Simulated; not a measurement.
# ⁸⁷Rb NMR of the central transition in RbTi2P3O12

Cell: a computed structure from the Materials Project (it need not be an observed phase), atoms as given.

Space group R-3c:H (No. 167); a = 8.4390, c = 23.8032 Å, γ = 120.00°.

```csv
site,Wyckoff,site symmetry,x,y,z
Rb,6b,-3.,0.0000,0.0000,0.0000
Ti,12c,3.,0.0000,0.0000,0.8492
P,18e,.2,0.6132,0.9465,0.4167
O13,36f,1,0.1847,0.7290,0.4676
O25,36f,1,0.3644,0.8675,0.5652
```

One atom of each set is listed; the run and its k-mesh use a cell of 36 atoms with edges of 9.31, 9.31, 9.31 Å.

Computed with an electronic-structure code: DFT, PBE, plane waves and PAW, scalar-relativistic, 420 eV cutoff, Γ-centred 3×3×3 k-points, Fermi–Dirac smearing 0.02 eV.

⁸⁷Rb has I = 3/2 and Q = 133.5 mb (Pyykkö 2018); at 21.1 T its Larmor frequency is ν₀ = 295.0 MHz. Only the quadrupole interaction is simulated: positions count from each site's isotropic chemical shift, and shift anisotropy, dipolar and J coupling are left out.

Problem. What does the ⁸⁷Rb spectrum (static powder) show for each site?

Solution. 

```json
{"site": "Rb", "first shell": "6 O at 2.89 Å", "C_Q (MHz)": "-23.4", "η": "0.00", "P_Q (MHz)": "23.4", "δ_QIS (ppm)": "-157", "breadth (kHz)": "242"}
```

δ_QIS = −(ν_Q²/30ν₀²)[I(I+1) − 3/4](1 + η²/3) × 10⁶ ppm with ν_Q = 3|C_Q|/[2I(2I−1)]; it falls as 1/B₀² in ppm, and the breadth as 1/B₀ in kHz.

An axis of threefold or higher order runs through Rb, so V_zz lies along it and η is zero.

Without spin–orbit coupling (the program notes it for Rb) the gradients can shift by some per cent, and by up to a factor of two, as the program warns.

Timing: the run behind this (36 atoms in its input) took 36 s of wall time on one thread of Intel Xeon 6975P-C (Granite Rapids). The command was `dft run input.yaml --threads 1 --pin off --max-ram 2560MiB --backend cpu --events-out ev --progress --plain --runs-dir out`. The host was shared, so the time is rough. The program was a development build.
